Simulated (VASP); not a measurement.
# k-point mesh for one kind of calculation, how far the need varies

VASP 6.6.1, density of states. Wanted: density of states by 0.5 eV bins within 8 %.

For each material the setting was tightened step by step while the others stayed fixed. A value counts as enough if it and every tighter one keep the quantity within half of the tolerance of the tightest run.

| Material | Functional | k mesh (largest spacing, 1/Å) |
|---|---|---|
| AlAs (F-43m) | AM05 | 17 × 17 × 17 (0.11) |
| BaTiO₃ (Pm-3m) | revPBE | 14 × 14 × 14 (0.11) |
| SnO (P4/nmm) | revPBE | 14 × 14 × 11 (0.12) |
| La₂O₃ (P-3m1) | LDA | 16 × 16 × 9 (0.12) |
| AgCl (Fm-3m) | RPBE | 8 × 8 × 8 (0.25) |
| CuI (F-43m) | PBEsol | 7 × 7 × 7 (0.26) |
| MgO (Fm-3m) | LAK | 10 × 10 × 10 (0.26) |
| NiO (Fm-3m) | PBE+U | 8 × 8 × 8 (0.33) |

The spacing is the largest over the three reciprocal axes, with the factor 2π.

Timing: 8 timed runs behind this (inputs of 2 to 5 atoms) took 6.4 to 29 min of wall time each (median 14 min), on 1 to 8 MPI ranks of various AMD EPYC and Intel Xeon processors. The hosts were shared with other jobs, which can slow a run.
